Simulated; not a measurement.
# Run, SrCuO₂

input.yaml

```yaml
crystal:
  lattice:
    - [1.79765935, 8.21276679, 0.0]
    - [1.79765935, -8.21276679, 0.0]
    - [0.0, 0.0, -3.9093555]
  atoms:
    - { symbol: O, position: [0.942, 0.058, 0.75], spin: 0.0 }
    - { symbol: O, position: [0.058, 0.942, 0.25], spin: 0.0 }
    - { symbol: O, position: [0.181, 0.819, 0.75], spin: 0.0 }
    - { symbol: O, position: [0.819, 0.181, 0.25], spin: 0.0 }
    - { symbol: Cu, position: [0.062, 0.938, 0.75], spin: 1.0 }
    - { symbol: Cu, position: [0.938, 0.062, 0.25], spin: 1.0 }
    - { symbol: Sr, position: [0.32, 0.68, 0.75], spin: 0.0 }
    - { symbol: Sr, position: [0.68, 0.32, 0.25], spin: 0.0 }
kpoints:
  mp_grid: { grid: [5, 5, 5], shift: [0, 0, 0] }
  band_path:
    path:
      - [0.0, 0.0, 0.0]
      - [0.5, -0.5, 0.0]
      - [0.73802223, -0.26197777, 0.0]
      - [0.26197777, 0.26197777, 0.0]
      - [0.0, 0.0, 0.0]
      - [0.0, 0.0, -0.5]
      - [0.26197777, 0.26197777, -0.5]
      - [0.73802223, -0.26197777, -0.5]
      - [0.5, -0.5, -0.5]
      - [0.5, -0.5, 0.0]
      - [0.0, 0.0, 0.0]
    npoints: 6
magnetization:
  spin_polarized: true
scf:
  occupations: { method: fermi_dirac }
  lower_state_search: "off"
  max_iter: 200
hamiltonian:
  pseudopotentials: { kind: paw }
  xc: r2scan
basis:
  ecutwfc: 500
  fft_grid_basis: typed
output:
  forces: true
  stress: true
  eigenvalues: true
  bader: true
  populations: true
  elf: true
  write_potential: true
  volumetric_format: npy
  dos:
    e_range: [-12, 8]
    de: 0.05
    projected: { site_lists: { Cu: [Cu], O: [O], Sr: [Sr] } }
checkpoint:
  read: saved_state
```

The run starts from an earlier solution of this cell. No atom carries over 0.3 μB, and the net moment is 0.35 μB a cell; the state need not be the lowest.

Parts of the output:

```
Pseudopotentials: kind: paw
Pseudopotential: O, paw, valence charge 6, recommended cutoff 500 eV (meta_gga), O.paw
Pseudopotential: Cu, paw, valence charge 19, recommended cutoff 500 eV (meta_gga), Cu.paw
Pseudopotential: Sr, paw, valence charge 10, recommended cutoff 500 eV (meta_gga), Sr.paw
Functional definition: r2SCAN
  exchange = r2scan_x(k0 = k0, k1 = k1, a1 = a1)
  correlation = r2scan_c
Crystal: 8 atoms, lattice volume = 115.434 Å³
Basis set: ecut = 500 eV, 2933 PW (Γ), exchange–correlation on 256×256×120 points (64 copies of the dense FFT grid, shifted against one another)
Bands: 51, of which v1, the nominal top of the filled ones, is band 41 counted from 1 (40 counted from 0)
Symmetry: 8 space group operations
Space group: Cmcm (ITA 63), of the structure as read, at distance tolerance 4.9e-5 Å
Magnetic group: BNS 63.457 (UNI 555), of the structure as read, at distance tolerance 4.9e-5 Å
k-points: 27 of 125
Initial density: read from a saved state, or passed on in memory by an earlier SCF of this step, an earlier step, the calling program or the single point that the run made first
Starting moments: Σ|m| = 2 μB on 2 of 8 sites; this step starts from the density that it was given
Functional: x = r2scan, c = r2scan; τ floored in thin density (d = 2e-4 eV/Å³)
SCF iter   1: F=-22651.4379 eV  Δρ=7.01e-3  dr2=6.09e-3  dr2_τ=1.91e-3  dr2_m=1.73e-2  M=0.349 μB ∫|m|=0.408 μB
SCF iter   2: F=-22651.4496 eV  Δρ=3.40e-3  dr2=3.39e-3  dr2_τ=1.63e-3  dr2_m=7.03e-5  M=0.350 μB ∫|m|=0.400 μB  κ⁻¹=1.0e0(r=1)
SCF iter   3: F=-22651.4503 eV  Δρ=8.87e-4  dr2=6.88e-4  dr2_τ=1.04e-4  dr2_m=5.15e-5  M=0.349 μB ∫|m|=0.398 μB  κ⁻¹=1.6e-1(r=2)
SCF iter   4: F=-22651.4506 eV  Δρ=2.99e-4  dr2=2.33e-4  dr2_τ=3.35e-6  dr2_m=2.56e-5  M=0.349 μB ∫|m|=0.398 μB  κ⁻¹=7.5e-3(r=3)
SCF iter   5: F=-22651.4507 eV  Δρ=1.80e-4  dr2=8.93e-5  dr2_τ=1.36e-6  dr2_m=1.02e-5  M=0.350 μB ∫|m|=0.399 μB  κ⁻¹=1.5e-3(r=4)
SCF iter   6: F=-22651.4508 eV  Δρ=1.00e-4  dr2=7.66e-5  dr2_τ=2.19e-7  dr2_m=1.16e-7  M=0.350 μB ∫|m|=0.399 μB  κ⁻¹=1.4e-4(r=5)
SCF iter   7: F=-22651.4508 eV  Δρ=6.31e-5  dr2=1.28e-5  dr2_τ=3.70e-7  dr2_m=8.63e-9  M=0.350 μB ∫|m|=0.399 μB
SCF iter   8: F=-22651.4508 eV  Δρ=3.94e-5  dr2=7.47e-6  dr2_τ=1.06e-7  dr2_m=4.10e-10  M=0.350 μB ∫|m|=0.399 μB  κ⁻¹=1.0e0(r=1)
SCF iter   9: F=-22651.4508 eV  Δρ=2.53e-5  dr2=5.13e-6  dr2_τ=3.32e-8  dr2_m=9.92e-9  M=0.350 μB ∫|m|=0.399 μB  κ⁻¹=1.3e-1(r=2)
SCF iter  10: F=-22651.4508 eV  Δρ=2.04e-5  dr2=2.17e-6  dr2_τ=2.46e-8  dr2_m=2.80e-9  M=0.351 μB ∫|m|=0.399 μB  κ⁻¹=1.4e-2(r=3)
SCF iter  11: F=-22651.4508 eV  Δρ=1.77e-5  dr2=1.63e-6  dr2_τ=1.97e-8  dr2_m=1.68e-10  M=0.351 μB ∫|m|=0.399 μB  κ⁻¹=1.1e-2(r=4)
SCF iter  12: F=-22651.4508 eV  Δρ=8.92e-6  dr2=5.84e-7  dr2_τ=1.43e-9  dr2_m=4.37e-9  M=0.351 μB ∫|m|=0.399 μB  κ⁻¹=2.3e-3(r=5)
SCF iter  13: F=-22651.4508 eV  Δρ=6.32e-6  dr2=1.83e-7  dr2_τ=1.79e-9  dr2_m=2.94e-10  M=0.351 μB ∫|m|=0.400 μB  κ⁻¹=1.3e-3(r=6)
SCF iter  14: F=-22651.4508 eV  Δρ=7.93e-6  dr2=1.27e-7  dr2_τ=1.33e-9  dr2_m=6.82e-11  M=0.351 μB ∫|m|=0.400 μB  κ⁻¹=1.3e-3(r=7)
SCF iter  15: F=-22651.4508 eV  Δρ=5.09e-6  dr2=6.17e-8  dr2_τ=2.63e-10  dr2_m=1.79e-10  M=0.351 μB ∫|m|=0.400 μB
Magnetization: 0.3508 μB (41.1754 up, 40.8246 down)
Absolute magnetization: 0.3954 μB (∫|ρ↑−ρ↓|, with the PAW one-centre terms)
Spin contamination: 0.0016 ħ² per cell (⟨S²⟩ above its minimum at these occupations)
Per-site moments (μB) at R_I (Å): [(0.0416, 0.8068), (0.0416, 0.8068), (0.0162, 0.8063), (0.0162, 0.8063), (0.1194, 0.8063), (0.1194, 0.8063), (0.0005, 0.9418), (0.0005, 0.9418)]
Free energy (F): -22651.4508 eV
Harris-Foulkes:  -22651.4508 eV  (|F-HF|=3.06e-8)
Internal energy: -22651.3917 eV  (E = F + TS)
E sigma→0 (E₀):  -22651.4213 eV
Entropy (-TS):   -0.0592 eV (-7.396 meV/atom)
Fermi energy:    9.6551 eV
--- Forces (eV/Å), atoms counted from 1 ---
  atom   1  O      0.0000     0.4710     0.0000
  atom   2  O      0.0000    -0.4710     0.0000
  atom   3  O      0.0000    -0.5980     0.0000
  atom   4  O      0.0000     0.5980     0.0000
  atom   5  Cu     0.0000    -0.1306     0.0000
  atom   6  Cu     0.0000     0.1306     0.0000
  atom   7  Sr     0.0000     2.5136     0.0000
  atom   8  Sr     0.0000    -2.5136     0.0000
--- Stress (GPa, compression-positive) ---
       -0.6887       0.0000       0.0000
        0.0000      -1.3470       0.0000
        0.0000       0.0000      -2.1832
  P = ⅓ Tr σ = -1.4063 GPa (-14.063 kbar)
```

Origin: a database entry at a rescaled volume. Caveats: forces this large suggest misplaced atoms in the database entry; the k mesh is coarse if the cell is a metal; atoms or cell far from equilibrium.

Run time: the run behind this (8 atoms in its input) took 1.7 min on one thread (processor not recorded). The program was a development build.
